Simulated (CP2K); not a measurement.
SnS:

```
Sn S
1.0
    11.20000    0.00000    0.00000
     0.00000    3.98700    0.00000
     0.00000    0.00000    4.33400
Sn S
4 4
Direct
  0.88060 0.75000 0.88020
  0.61940 0.25000 0.38020
  0.38060 0.75000 0.61980
  0.11940 0.25000 0.11980
  0.14920 0.75000 0.52070
  0.35080 0.25000 0.02070
  0.64920 0.75000 0.97930
  0.85080 0.25000 0.47930
```

Base run:

```yaml
Program: CP2K 2026.2
Functional: PBE
Potentials_or_basis: POTENTIAL_UZH Sn GTH-PBE-q4, S GTH-PBE-q6; DZVP-MOLOPT-PBE-GTH basis
Density_cutoff: 9184 eV
k_mesh: 2 × 5 × 5
Occupations: fermi-dirac, width 0.05 eV
Spin: no spin polarisation
```

Its results: band gap on the k mesh 0.97 eV, indirect (least direct gap 1.32 eV); pressure 3.8 GPa; largest force 0.303 eV/Å.

Problem. The run is repeated on the same cell with these changes: functional from PBE to optB88-vdW. What comes out?

Solution. Band gap on the k mesh 1.06 eV, indirect (least direct gap 1.41 eV); pressure 4.8 GPa; largest force 0.276 eV/Å.

Caveats: spin-orbit coupling is left out, which moves the levels of the heavy elements; the mesh misses the band edges, which the band path finds closer together; the basis of atomic orbitals isn't converged, which shifts pressures, moduli and gaps; the potentials were made for another functional, which shifts forces and pressure (some runs).

Wall time of the runs with 8 atoms in the input: PBE band structure, 30 s; optB88-vdW band structure, 41 s. They ran on one thread of Arm Neoverse V1. Launch command: `OMP_NUM_THREADS=1 cp2k.psmp -i sns_bands.inp -o sns_bands.out`. The times give a sense of scale, and aren't a controlled comparison. The hosts were shared with other jobs, which can slow a run.
